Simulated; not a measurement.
# MgSnO3: the band gap up the ladder of functionals

An exercise on one series of results from a longer session: the logs are not shown, and one member is left open.

Program: an electronic-structure code. PAW datasets, plane waves. Computed at 0 K without zero-point motion; spin polarisation is off.

## Starting point

The cell was relaxed beforehand with r2SCAN.

Space group R-3 (No. 148), trigonal; a = 5.265 Å, c = 14.105 Å in the conventional setting, 11.29 Å³ an atom. Around Mg lie 6 O at 2.06–2.19 Å; around Sn lie 6 O at 2.03–2.13 Å; around O lie 2 Sn at 2.03–2.13 Å and 2 Mg at 2.06–2.19 Å.

The structure in full:

```
CELL_PARAMETERS angstrom
2.63229 1.51975 4.70162
-2.63229 1.51975 4.70162
0.00000 -3.03950 4.70162
ATOMIC_POSITIONS crystal
Mg 0.64350 0.64350 0.64350
Mg 0.35650 0.35650 0.35650
Sn 0.85234 0.85234 0.85234
Sn 0.14766 0.14766 0.14766
O 0.24330 0.55178 0.95103
O 0.95103 0.24330 0.55178
O 0.44822 0.04897 0.75670
O 0.55178 0.95103 0.24330
O 0.04897 0.75670 0.44822
O 0.75670 0.44822 0.04897
```

Set-up of the first run:

input.yaml

```yaml
crystal:
  lattice:
    - [2.6322852061, 1.5197505724, 4.7016160648]
    - [-2.6322852061, 1.5197505724, 4.7016160648]
    - [0.0, -3.0395011447, 4.7016160649]
  atoms:
    - { symbol: Mg, position: [0.6434983199, 0.6434983199, 0.6434983199] }
    - { symbol: Mg, position: [0.3565016801, 0.3565016801, 0.3565016801] }
    - { symbol: Sn, position: [0.8523402126, 0.8523402126, 0.8523402126] }
    - { symbol: Sn, position: [0.1476597874, 0.1476597874, 0.1476597874] }
    - { symbol: O, position: [0.2433002948, 0.551783562, 0.9510254737] }
    - { symbol: O, position: [0.9510254737, 0.2433002948, 0.551783562] }
    - { symbol: O, position: [0.448216438, 0.0489745263, 0.7566997052] }
    - { symbol: O, position: [0.551783562, 0.9510254737, 0.2433002948] }
    - { symbol: O, position: [0.0489745263, 0.7566997052, 0.448216438] }
    - { symbol: O, position: [0.7566997052, 0.448216438, 0.0489745263] }
kpoints:
  mp_grid: { grid: [6, 6, 6] }
  band_path:
    path:
      - [[0.0, 0.0, 0.0], [-0.5, -0.5, -0.5], [-0.5, -0.2363227496576, -0.7636772503424]]
      - [[-0.2363227496576, 0.2363227496576, -0.5], [2.667313540147e-16, 1.253733681719e-16, -0.5], [0.0, 0.0, 0.0], [2.010169890053e-16, 0.3681613748288, -0.3681613748288]]
      - [[-0.3681613748288, 1.257627379206e-16, -0.6318386251712], [-0.5, 3.098286485629e-17, -0.5], [0.0, 0.0, 0.0]]
    npoints: 10
hamiltonian:
  xc: pbe
scf:
  occupations: { method: fermi_dirac, width: 0.02 }
  n_extra_bands: 6
output:
  forces: true
  stress: true
  eigenvalues: true
```

Started as:

```console
dft run input.yaml --threads 4 --pin off --max-ram 6451MiB --backend cpu --events-out ev --progress --plain --runs-dir out
```

Steps of the session up to this table: PBE band path; Single point with r2SCAN; Single point with HSE06; PBE+SOC; PBE0.

One table of the session follows, with a row left open; its other results are not shown here.

| level | gap (eV) |
| --- | --- |
| PBE | 2.91 |
| r2SCAN | ? |
| HSE06 | 4.51 |
| PBE+SOC | 2.91 |
| PBE0 | 5.23 |

**Question.** Estimate the row for r2SCAN.

The run gave: gap (eV): 3.53. In the column «gap (eV)» it lies between PBE+SOC (2.91) and HSE06 (4.51).

Meshes: PBE 6×6×6, r2SCAN 6×6×6, HSE06 4×4×4, PBE+SOC 6×6×6, PBE0 4×4×4

Against HSE06, PBE is short by 1.60 eV, at 64 % of it, and r2SCAN 78 %. PBE0 lies 0.72 eV above HSE06, which differs from it by screening the long-range exchange.

Caveats from the session: Warnings in the runs' records: stress scf threshold loose, stress exchange threshold loose.

Time and hardware: 5 timed runs behind this (inputs of 10 atoms) took 12 s to 4.8 min of wall time each (median 60 s), on 4 threads of Intel Xeon at 2.5 GHz (Skylake/Cascade Lake). For example: PBE band structure, 12 s; r2SCAN single point, 16 s; PBE0 single point, 4.7 min; HSE06 single point, 4.8 min. Each time covers all that its run computed. The hosts were shared with other jobs. The program was a development build.
